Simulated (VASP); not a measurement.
A run of VASP 6.6.1:

File INCAR:

```
PREC = Accurate
ENCUT = 520
EDIFF = 1E-6
ISMEAR = 0
SIGMA = 0.1
LREAL = False
LASPH = True
NELM = 150
ALGO = Fast
ISIF = 2
LWAVE = False
LCHARG = False
ISPIN = 2
MAGMOM = 4.33 0.37
LORBIT = 11
LMAXMIX = 4
GGA = PE
NBANDS = 22
```

The input KPOINTS:

```
Automatic mesh
0
Gamma
  14 14 14
```

The input POSCAR:

```
MnPd
1.0
    3.1235794773      0.0000000000      0.0000000000
    0.0000000000      3.1235794773      0.0000000000
    0.0000000000      0.0000000000      3.1235794773
Mn Pd
1 1
Direct
    0.0000000000      0.0000000000      0.0000000000
    0.5000000000      0.5000000000      0.5000000000
```

Potentials or basis: VASP PAW PBE potentials, release 64 (Mn_pv, Pd).

Run with:

```sh
$ cat potpaw_PBE.64/Mn_pv/POTCAR potpaw_PBE.64/Pd/POTCAR > POTCAR
$ mpirun -np 1 vasp_std > vasp.out
```

Hardware: 1 thread of Intel(R) Xeon(R) Platinum 8375C CPU @ 2.90GHz (Ice Lake), on a shared host.

Task: Estimate the wall time of this run.

Result: It took 2.5 min on 1 thread of Intel(R) Xeon(R) Platinum 8375C CPU @ 2.90GHz (Ice Lake), with other jobs on the host, peak memory 0.24 GiB. Counts: scf iterations 15, k points 120.
